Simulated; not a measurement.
# ThSO in the PbFCl-type structure

**What was measured.** A measured cell of tetragonal ThSO (space group P4/nmm) at 100 K, from the Crystallography Open Database (2012, doi:10.1021/ic300510x), has a, c = 3.958, 6.747 Å and 17.62 Å³/atom.

The computed numbers are results of PBE, scalar-relativistic (no spin polarisation) in a plane-wave PAW code at 420 eV, 6×6×4 k-mesh, Gaussian smearing of 0.05 eV; PAW files: the program's generated set soft_2.

```xyz
6
Lattice="3.9784 0.0000 0.0000 0.0000 3.9784 0.0000 0.0000 0.0000 6.7844" Properties=species:S:1:pos:R:3 pbc="T T T"
Th    1.9892    0.0000    1.3562
Th    0.0000    1.9892    5.4283
O     0.0000    0.0000    0.0000
O     1.9892    1.9892    0.0000
S     1.9892    0.0000    4.3281
S     0.0000    1.9892    2.4564
```

The start was a prototype's sites filled with these elements; the Crystallography Open Database holds the compound in this structure.

The geometry was relaxed with PBE and stays fixed; the gap of the first row includes a band path, the others are on their meshes. A negative pressure means that the level wants a smaller cell.

```csv
level,k-mesh,gap (eV),P (GPa),f electrons (Löwdin),rough cost (core-min)
PBE,6×6×4,1.12,0.0,0.69,–
```

Problem. What do the gap and the pressure become under HSE06 (4×4×4)?

Solution. Gap 2.04 eV, pressure -2.6 GPa; cost about 2.2 core-minutes.

Problem. What do the gap and the pressure become under PBEsol (6×6×4)?

Solution. Gap 1.00 eV, pressure -5.0 GPa; cost of the order of 9 core-seconds.

Problem. And under LDA (6×6×4): gap, pressure?

Solution. Gap 0.98 eV, pressure -7.7 GPa; cost roughly 9 core-seconds.

Problem. Give the gap and the pressure for r²SCAN (6×6×4, 500 eV).

Solution. Gap 1.54 eV, pressure -0.5 GPa; cost roughly 22 core-seconds.

Problem. Give the gap and the pressure for PBE with spin–orbit coupling (6×6×4).

Solution. Gap 1.01 eV, pressure -0.2 GPa; cost about 80 core-seconds.

**Reading the ladder.**

To first order a pressure P at this geometry moves the equilibrium volume by ΔV/V ≈ P/B0, with B0 = 134 GPa from PBE's equation of state: r²SCAN −0.49/134.1 = −0.4 %, about 17.8 Å³/atom; PBEsol −5.00/134.1 = −3.7 %, about 17.2 Å³/atom; LDA −7.75/134.1 = −5.8 %, about 16.9 Å³/atom; HSE06 −2.57/134.1 = −1.9 %, about 17.6 Å³/atom (from 17.90). These are estimates, not relaxations.

The database's cell has 17.62 Å³/atom; among these estimates HSE06 comes closest.

The pressures rise from LDA over PBEsol to PBE. The gradient terms favour an uneven density and so weaken the binding; PBEsol's are smaller than PBE's, and LDA has none.

Spin–orbit coupling narrows the gap on the mesh by 0.12 eV: it mixes and splits the levels near the band edges, and the outer parts move into the gap.

HSE06 widens the gap from 1.12 to 2.04 eV (meshes differ): its quarter of short-range exact exchange removes part of the self-interaction that holds occupied states too high in PBE.

**Comparison.** The computed cell (3.978, 6.784 Å, 17.90 Å³/atom) differs from the database's by +1.6 % in volume, about +0.5 % in length. PBE usually overestimates volumes by a few per cent. Spin–orbit coupling, left out, also moves the volume of such heavy elements' compounds.

Semilocal functionals underestimate band gaps, commonly by a third or more.

The hybrid's mesh is coarser. The hybrid's pressure is less tightly converged. Pressures are a third of the stress tensor's trace; costs are rough, on shared cores (Arm Neoverse V2).
